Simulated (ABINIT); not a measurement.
Set up this calculation in ABINIT 10.8.3 (patched build), as the native input.

```
Task                                            : single point
Functional                                      : PBE
Potentials or basis                             : JTH PAW PBE v2.0
Cutoff                                          : 517 eV
k mesh                                          : 8 × 8 × 6
Occupations                                     : fermi-dirac, width 0.05 eV
Spin                                            : no spin polarisation
Fine-grid cutoff                                : 1034.03 eV
Exchange and correlation inside the PAW spheres : full angular mesh (pawxcdev 0, this build's default; the released program takes 1)
```

The system is HfZrC2.

```
CELL_PARAMETERS angstrom
3.30630 0.00000 0.00000
0.00000 3.30630 0.00000
0.00000 0.00000 4.66789
ATOMIC_POSITIONS crystal
Hf 0.00000 0.00000 0.00000
Zr 0.50000 0.50000 0.50000
C 0.50000 0.50000 0.00000
C 0.00000 0.00000 0.50000
```

The cell comes from a database or a generator and needn't be the stable form of this composition.

These files were run (other wordings do the same):

run.abi

```
# Pseudopotentials
pp_dirpath "./"
pseudos "Hf.GGA_PBE-JTH.xml, Zr.GGA_PBE-JTH.xml, C.GGA_PBE-JTH.xml"

# Structure
acell 3*1.0 Angstrom
rprim
     3.3062983200     0.0000000000     0.0000000000
     0.0000000000     3.3062983200     0.0000000000
     0.0000000000     0.0000000000     4.6678928000
ntypat 3
znucl 72 40 6
natom 4
typat 1 2 3 3
xred
     0.0000000000     0.0000000000     0.0000000000
     0.5000000000     0.5000000000     0.5000000000
     0.5000000000     0.5000000000     0.0000000000
     0.0000000000     0.0000000000     0.5000000000

# Plane-wave basis
ecut 517.016339 eV
pawecutdg 38.0

# k points
kptopt 1
ngkpt 8 8 6
nshiftk 1
shiftk 0.0 0.0 0.0

# Exchange and correlation
ixc 11

# Bands and occupations
nband 20
occopt 3
tsmear 0.00183747

# SCF cycle
nstep 100
tolvrs 1.0e-9

# Output
iomode 3
prtwf 0
prteig 0
prtebands 0
enunit 2
prtden 1
prtvha 1
prtvclmb 1
prtpot 1
```

Potentials or basis: JTH PAW PBE v2.0.

Run with:

```console
$ abinit run.abi > log 2>&1
```

Results of the run:

```
Pressure                                              : 0.8 GPa
Band gap on the k mesh                                : none (metal or under the smearing width)
Valence electrons inside the program's atomic spheres : Hf 9.56; Zr 9.05; C 2.40
```

It took 61 s on 1 thread of Arm Neoverse V1, on a shared host, peak memory 0.17 GiB.
